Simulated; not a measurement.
## C₂H₅OH on several surfaces: where does it stick?

Plane-wave DFT, PBE+D3(BJ), scalar-relativistic PAW potentials, cutoff 420 eV, no spin-orbit coupling; no spin polarisation. One C₂H₅OH on the relaxed slab of each surface, relaxed from 2 to 3 starts; the lowest end is kept. E_ads counts from the clean slab and the free molecule, negative is bound, no zero-point or thermal terms.

| surface | area per molecule (Å²) | slab thickness (Å) |
| --- | --- | --- |
| ZrN (Fm-3m)(111), top plane Zr | 36 | 6.6 |
| ZrO₂ (Fm-3m)(111), top plane O | 45 | 7.3 |
| TiC (Fm-3m)(111), top plane Ti | 32 | 6.2 |
| MoS₂ (R3m)(001), top plane S | 34 | 3.1 |

Order the surfaces by binding, and say what becomes of the molecule.

```csv
surface,E_ads (eV),ends as,lowest atom over the slab (Å)
"TiC (Fm-3m)(111), top plane Ti",-4.57,H + H₅C₂O,1.01
"ZrO₂ (Fm-3m)(111), top plane O",-1.43,H + H₅C₂O,0.64
"ZrN (Fm-3m)(111), top plane Zr",-1.03,one piece,2.26
"MoS₂ (R3m)(001), top plane S",-0.37,one piece,2.35
```

What does that mean for selective growth or etching at 600 K?

Where it stays in one piece the residence time is τ = 10⁻¹³ s × exp(−E_ads/k_BT): ZrN (Fm-3m)(111), top plane Zr 10^-4 s, MoS₂ (R3m)(001), top plane S 10^-10 s. Where it came apart without a barrier in the relaxation, the energy is that of a reaction, and the way back is recombination. The spread of 4.20 eV between the strongest and the weakest surface is 81 k_BT, which favours TiC (Fm-3m)(111), top plane Ti. Selectivity in a process also hangs on barriers, coverage, defects and the groups that really cover the surface; few starts were tried, so lower ends can exist.

Spin was left out for TiC (Fm-3m)(111), top plane Ti, where a magnetic state may lie lower. Slabs are thin, meshes coarse (errors of a tenth or two of an eV), and their faces ideal or simply closed, not reconstructed as in a reactor.

Cost: about 350 core-minutes for the runs cited, on Intel Xeon 6975P-C (Granite Rapids), AMD EPYC 9R45 (Zen 5), Arm Neoverse V1 (shared hosts).